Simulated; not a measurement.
Geometry optimisation: input, command and trajectory.

```yaml
crystal:
  lattice:
    - [6.5587713726, 0.0029302427, 0.003872322]
    - [-1.6384240109, 2.8378336311, 0.0]
    - [0.0050397624, 0.0029097082, 8.7449578674]
  atoms:
    - { symbol: Nb, position: [0.1696897369, 0.6696897369, 0.1320963125] }
    - { symbol: Nb, position: [0.6627343556, 0.6627343556, 0.133473764] }
    - { symbol: Nb, position: [0.3372656444, 0.3372656444, 0.866526236] }
    - { symbol: Nb, position: [0.8303102631, 0.3303102631, 0.8679036875] }
    - { symbol: C, position: [0.5, 0.0, 0.0] }
    - { symbol: C, position: [0.0, 0.0, 0.0] }
    - { symbol: S, position: [0.1692535598, 0.6692535598, 0.6798951476] }
    - { symbol: S, position: [0.6652392024, 0.6652392024, 0.6786211997] }
    - { symbol: S, position: [0.3347607976, 0.3347607976, 0.3213788003] }
    - { symbol: S, position: [0.8307464402, 0.3307464402, 0.3201048524] }
    - { symbol: Li, position: [0.0, 0.0, 0.5] }
basis:
  ecutwfc: 420
kpoints:
  mp_grid: { grid: [10, 10, 4] }
hamiltonian:
  xc: pbe
  dispersion: d3bj
scf:
  occupations: { method: gaussian, width: 0.1 }
output:
  forces: true
  stress: true
  eigenvalues: true
relax:
  adjacent_minimum: "off"
  f_tol: 0.025
  max_steps: 70
  cell: { stress_tol: 0.12 }
```

```bash
dft run input.yaml --threads 2 --pin off --max-ram 5120MiB --backend cpu --events-out ev --progress --plain --runs-dir out
```

Computed with DFT PBE+D3(BJ), scalar-relativistic, plane waves, PAW.

Of 6 frames 6 are shown, positions in Å and forces in eV/Å; the SCF threshold varies from step to step. Steps run on the plane waves of an earlier cell, with a Pulay correction in the pressure. The basis is chosen afresh for the last frame, the zero of the energies, and can be on the way; energy and pressure step there, also at an unchanged geometry. The mark taken_back stands on steps that the optimiser undid.

```xyz
11
Lattice="6.5588 0.0029 0.0039 -1.6384 2.8378 0.0000 0.0050 0.0029 8.7450" Properties=species:S:1:pos:R:3:forces:R:3 pbc="T T T" step=1 free_energy_over_end_meV_per_atom=0.34 pressure_GPa=0.07
Nb    0.0164    1.9014    1.1558    0.0830    0.0480    0.0370
Nb    3.2616    1.8831    1.1698   -0.0500   -0.0290   -0.0040
Nb    1.6638    0.9606    7.5790    0.0500    0.0290    0.0040
Nb    4.9090    0.9423    7.5930   -0.0830   -0.0480   -0.0370
C     3.2794    0.0015    0.0019    0.0000    0.0000    0.0000
C     0.0000    0.0000    0.0000    0.0000    0.0000    0.0000
S     0.0170    1.9017    5.9463   -0.0130   -0.0080   -0.0090
S     3.2766    1.8918    5.9371    0.0140    0.0080    0.0110
S     1.6488    0.9519    2.8117   -0.0140   -0.0080   -0.0110
S     4.9084    0.9420    2.8025    0.0130    0.0080    0.0090
Li    0.0025    0.0015    4.3725    0.0000    0.0000    0.0000
11
Lattice="6.5675 0.0015 0.0008 -1.6413 2.8427 0.0000 0.0010 0.0006 8.7233" Properties=species:S:1:pos:R:3:forces:R:3 pbc="T T T" step=2 free_energy_over_end_meV_per_atom=0.19 pressure_GPa=-0.07
Nb    0.0219    1.9078    1.1546    0.0560    0.0320   -0.0070
Nb    3.2621    1.8834    1.1651   -0.0450   -0.0260    0.0380
Nb    1.6651    0.9614    7.5590    0.0450    0.0260   -0.0380
Nb    4.9054    0.9370    7.5695   -0.0560   -0.0320    0.0070
C     3.2838    0.0007    0.0004    0.0000    0.0000    0.0000
C     0.0000    0.0000    0.0000    0.0000    0.0000    0.0000
S     0.0099    1.9009    5.9319    0.0050    0.0030   -0.0090
S     3.2770    1.8920    5.9159   -0.0110   -0.0060   -0.0050
S     1.6502    0.9528    2.8082    0.0110    0.0060    0.0050
S     4.9173    0.9439    2.7922   -0.0050   -0.0030    0.0090
Li    0.0005    0.0003    4.3616    0.0000    0.0000    0.0000
11
Lattice="6.5662 0.0009 -0.0031 -1.6411 2.8426 0.0000 -0.0043 -0.0025 8.7147" Properties=species:S:1:pos:R:3:forces:R:3 pbc="T T T" step=3 free_energy_over_end_meV_per_atom=0.06 pressure_GPa=-0.02
Nb    0.0299    1.9123    1.1548    0.0070    0.0040   -0.0440
Nb    3.2563    1.8800    1.1635   -0.0240   -0.0140    0.0630
Nb    1.6645    0.9610    7.5480    0.0240    0.0140   -0.0630
Nb    4.8908    0.9287    7.5567   -0.0070   -0.0040    0.0440
C     3.2831    0.0005   -0.0016    0.0000    0.0000    0.0000
C     0.0000    0.0000    0.0000    0.0000    0.0000    0.0000
S     0.0016    1.8960    5.9257    0.0140    0.0080    0.0070
S     3.2703    1.8881    5.9001   -0.0270   -0.0160    0.0050
S     1.6504    0.9529    2.8115    0.0270    0.0160   -0.0050
S     4.9191    0.9450    2.7859   -0.0140   -0.0080   -0.0070
Li   -0.0021   -0.0012    4.3573    0.0000    0.0000    0.0000
11
Lattice="6.5694 0.0051 -0.0056 -1.6401 2.8408 0.0000 -0.0076 -0.0044 8.6928" Properties=species:S:1:pos:R:3:forces:R:3 pbc="T T T" step=4 free_energy_over_end_meV_per_atom=0.09 pressure_GPa=0.21 taken_back
Nb    0.0386    1.9161    1.1459    0.0000    0.0000    0.0440
Nb    3.2490    1.8758    1.1702    0.0150    0.0090   -0.0600
Nb    1.6726    0.9657    7.5170   -0.0150   -0.0090    0.0600
Nb    4.8831    0.9254    7.5412    0.0000    0.0000   -0.0440
C     3.2847    0.0025   -0.0028    0.0000    0.0000    0.0000
C     0.0000    0.0000    0.0000    0.0000    0.0000    0.0000
S    -0.0021    1.8927    5.9127   -0.0260   -0.0150   -0.0520
S     3.2659    1.8855    5.8738    0.0330    0.0190    0.0190
S     1.6558    0.9560    2.8133   -0.0330   -0.0190   -0.0190
S     4.9237    0.9488    2.7745    0.0260    0.0150    0.0520
Li   -0.0038   -0.0022    4.3464    0.0000    0.0000    0.0000
11
Lattice="6.5669 0.0019 -0.0110 -1.6409 2.8421 0.0000 -0.0148 -0.0085 8.7145" Properties=species:S:1:pos:R:3:forces:R:3 pbc="T T T" step=5 free_energy_over_end_meV_per_atom=-0.01 pressure_GPa=-0.01
Nb    0.0338    1.9142    1.1509    0.0060    0.0030   -0.0220
Nb    3.2544    1.8789    1.1616   -0.0140   -0.0080    0.0250
Nb    1.6568    0.9566    7.5418    0.0140    0.0080   -0.0250
Nb    4.8774    0.9212    7.5525   -0.0060   -0.0030    0.0220
C     3.2834    0.0009   -0.0055    0.0000    0.0000    0.0000
C     0.0000    0.0000    0.0000    0.0000    0.0000    0.0000
S    -0.0119    1.8879    5.9257    0.0100    0.0060    0.0050
S     3.2581    1.8811    5.8934   -0.0130   -0.0070    0.0020
S     1.6530    0.9544    2.8100    0.0130    0.0070   -0.0020
S     4.9231    0.9476    2.7778   -0.0100   -0.0060   -0.0050
Li   -0.0074   -0.0043    4.3572    0.0000    0.0000    0.0000
11
Lattice="6.5669 0.0019 -0.0110 -1.6409 2.8421 0.0000 -0.0148 -0.0085 8.7145" Properties=species:S:1:pos:R:3:forces:R:3 pbc="T T T" step=6 free_energy_over_end_meV_per_atom=0.00 pressure_GPa=-0.01
Nb    0.0338    1.9142    1.1509    0.0060    0.0030   -0.0220
Nb    3.2544    1.8789    1.1616   -0.0140   -0.0080    0.0250
Nb    1.6568    0.9566    7.5418    0.0140    0.0080   -0.0250
Nb    4.8774    0.9212    7.5525   -0.0060   -0.0030    0.0220
C     3.2834    0.0009   -0.0055    0.0000    0.0000    0.0000
C     0.0000    0.0000    0.0000    0.0000    0.0000    0.0000
S    -0.0119    1.8879    5.9257    0.0100    0.0060    0.0050
S     3.2581    1.8811    5.8934   -0.0130   -0.0070    0.0020
S     1.6530    0.9544    2.8100    0.0130    0.0070   -0.0020
S     4.9231    0.9476    2.7778   -0.0100   -0.0060   -0.0050
Li   -0.0074   -0.0043    4.3572    0.0000    0.0000    0.0000
```

It took 4.4 min on 2 threads of Arm Neoverse V1, with other jobs on the host, peak memory 1.1 GiB.